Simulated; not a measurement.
**Na₂CS₃: ³³S NMR of the central transition**

Cell: a computed structure from the Materials Project (it need not be an observed phase).

Space group C2/c (No. 15); a = 10.1643, b = 6.3951, c = 8.6287 Å, β = 107.22°.

```csv
site,Wyckoff,site symmetry,x,y,z
Na,8f,1,0.6321,0.2009,0.6089
C,4e,2,0.5000,0.5887,0.7500
S7,4e,2,0.5000,0.8585,0.7500
S9,8f,1,0.8694,0.9522,0.6146
```

One atom of each set is listed; the run and its k-mesh use a cell of 12 atoms with edges of 6.00, 6.00, 8.63 Å.

All values are calculated (DFT, PBE, plane waves and PAW, scalar-relativistic, 420 eV cutoff, Γ-centred 5×5×4 k-points, Fermi–Dirac smearing 0.02 eV), not measured.

³³S has I = 3/2 and Q = -69.40 mb (Pyykkö 2018); at 21.1 T its Larmor frequency is ν₀ = 69.0 MHz. Only the quadrupole interaction is simulated: positions count from each site's isotropic chemical shift, and shift anisotropy, dipolar and J coupling are left out.

Question: Give C_Q, η, the quadrupolar product P_Q = |C_Q|(1 + η²/3)^½, the second-order isotropic shift and the breadth of the pattern (static powder) for each S site.

Answer: 

| site | first shell | C_Q (MHz) | η | P_Q (MHz) | δ_QIS (ppm) | breadth (kHz) |
| --- | --- | --- | --- | --- | --- | --- |
| S7 | 1 C at 1.73 Å; also 4 Na at 3.01 Å | -31.4 | 0.83 | 34.8 | -6363 | 3272 |
| S9 | 1 C at 1.72 Å; also 4 Na at 2.88–3.13 Å | -30.8 | 0.81 | 33.9 | -6043 | 3100 |

δ_QIS = −(ν_Q²/30ν₀²)[I(I+1) − 3/4](1 + η²/3) × 10⁶ ppm with ν_Q = 3|C_Q|/[2I(2I−1)]; it falls as 1/B₀² in ppm, and the breadth as 1/B₀ in kHz.

With ν_Q/ν₀ up to 0.23, terms beyond second order are no longer negligible.

Hardware: 1 thread of Arm Neoverse V1 (aarch64; 8 cores open to the job, memory cap 2.5 GiB, no GPU), a shared host with a load of 0.5 a core. Wall time 34 s, CPU time 34 s, peak memory 0.67 GiB.
